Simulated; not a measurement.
# BPO4: a fit and a missing row

BPO4, I-4, a = 4.437 Å, c = 6.708 Å. The structure is a COD entry; whether it is the stable form wasn't checked. The program: PBE, PAW, 420 eV, Γ-centred 8×8×8 mesh on 6 atoms, Gaussian smearing 0.02 eV; no spin polarisation. Shape and atoms are relaxed at each volume; pressure is positive in compression.

```tsv
V (Å³/atom)	P (GPa)
9.685	8.53
10.015	5.95
10.345	3.70
10.675	1.74
11.006	0.00
11.336	-1.62
11.666	?
12.106	-4.75
```

Take V0 = 11.006 Å³/atom, fit the third-order Birch–Murnaghan form to the other rows, and predict the missing pressure.

With the Eulerian strain f = ½[(V0/V)^(2/3) − 1] and y = P/[3f(1 + 2f)^(5/2)], the form is the line y = B0 + 1.5 B0 (B0′ − 4) f. Rows (f, y): 0.04449, 51.6; 0.03246, 52.2; 0.02108, 52.8; 0.01028, 53.6; -0.00975, 58.2; -0.03077, 60.3. Means f = 0.01130, y = 54.783; Σ(Δf)² = 0.003859, ΣΔfΔy = -0.4825; the slope is their ratio. y = 56.20 − 125.0 f GPa, so B0 = 56.2 GPa and B0′ = 4 + 2 × (-125.0)/(3 × 56.20) = 2.52. At V = 11.666, f = -0.01904, y = 58.58 and P = -3.04 GPa. The run gave -3.03 GPa, so the fit is 0.01 GPa too low, within the rms miss on the fitted rows (0.07 GPa).

Wall-clock times with 6 atoms in the input, where recorded: PBE cell relaxation, 62 s; PBE fixed-volume relaxation (7 runs), 87 s to 2.1 min each. They ran on one thread of Arm Neoverse V1. Each time covers all that its run computed. The hosts were shared, and the program was a development build.
